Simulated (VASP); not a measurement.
Set up this calculation in VASP 6.6.1, as the native input.

```
Task                   : single point
Functional             : PBEsol
Dispersion             : D3(BJ)
Potentials or basis    : VASP PAW PBE potentials, release 64 (Te, Pd)
Cutoff                 : 520 eV
k mesh                 : 6 × 6 × 4
Occupations            : gaussian, width 0.1 eV
Spin                   : no spin polarisation
Further INCAR settings : ALGO = Normal; EDIFF = 1e-07; NBANDS = 18
```

The structure of Te2Pd lies in POSCAR:

```
Te2Pd
1.0
    4.0365000000      0.0000000000      0.0000000000
   -2.0182500000      3.4957115400      0.0000000000
    0.0000000000      0.0000000000      5.1262000000
Te Pd
2 1
Direct
    0.3333333300      0.6666666700      0.2500000000
    0.6666666700      0.3333333300      0.7500000000
    0.0000000000      0.0000000000      0.0000000000
```

These files were run (other wordings do the same):

INCAR

```
SYSTEM = Te2Pd
PREC = Accurate
ENCUT = 520
EDIFF = 1E-7
ISMEAR = 0
SIGMA = 0.1
LREAL = .False.
LASPH = .True.
NELM = 60
ALGO = Normal
ISIF = 2
LWAVE = .False.
LCHARG = .False.
GGA = PS
IVDW = 12
NBANDS = 18
```

KPOINTS

```
regular mesh
0
Gamma
  6 6 4
  0 0 0
```

Potentials or basis: VASP PAW PBE potentials, release 64 (Te, Pd).

The run is started by

```sh
$ cat potpaw_PBE.64/Te/POTCAR potpaw_PBE.64/Pd/POTCAR > POTCAR
$ mpirun -np 1 vasp_std > vasp.out
```

Results of the run:

```
Pressure                   : -1.1 GPa
Largest force              : 0.743 eV/Å
Band gap on the k mesh     : none (metal or under the smearing width)
Dispersion energy per atom : -0.503 eV
```

Caveat: the PAW data sets were made with another functional, which shifts forces and pressure a little; the cell's inner coordinates are idealised or old, which leaves forces on the atoms; pairwise dispersion overbinds metals, which lowers pressure and volume.

Wall time 20 s on 1 thread of Intel(R) Xeon(R) Platinum 8488C (Sapphire Rapids), on a shared host, peak memory 0.2 GiB.
